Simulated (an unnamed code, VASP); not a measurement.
## Ti3Pt in VASP and in the unnamed code

```
CELL_PARAMETERS angstrom
5.02576 0.00000 0.00000
0.00000 5.02576 0.00000
0.00000 0.00000 5.02576
ATOMIC_POSITIONS crystal
Ti 0.00000 0.25000 0.50000
Ti 0.00000 0.75000 0.50000
Ti 0.25000 0.50000 0.00000
Ti 0.75000 0.50000 0.00000
Ti 0.50000 0.00000 0.25000
Ti 0.50000 0.00000 0.75000
Pt 0.50000 0.50000 0.50000
Pt 0.00000 0.00000 0.00000
```

Alike in both runs: task single point; functional PBE; k mesh 4 × 4 × 4; occupations gaussian, width 0.1 eV; no spin polarisation.

|  | VASP | unnamed code |
| --- | --- | --- |
| version | VASP 6.6.1 | unnamed code |
| potentials or method | VASP PAW PBE potentials, release 64 (Ti_sv, Pt) | scalar-relativistic, plane waves, PAW |
| plane-wave cutoff (eV) | 520 | 420 |
| valence electrons in the cell | 92 | 108 |

```tsv
	VASP	unnamed code	unnamed code less VASP
gap on the k mesh at the Fermi level (eV)	none	none	-
pressure (GPa)	1.4	1.7	+0.29
```

A gap of «none» marks a metal or a gap that the smearing closes. The functional is the same, so the differences come from potentials, cutoffs and numerics. The two sets of potentials don't hold the same shells in valence.

The runs have no spin-orbit coupling, so splittings on Pt are missing.

Cost of the runs:

- unnamed code: 2.7 s of wall time on 1 thread of an Intel Xeon 6975P-C (Granite Rapids), started by `dft run input.yaml --threads 1 --pin off --max-ram 2560MiB --backend cpu --events-out ev --progress --plain --runs-dir out`.

Each time is that of a single run on a shared host, so it is rough. A run may also have computed things that aren't shown. The unnamed code was a development build. These times show the scale of the cost.
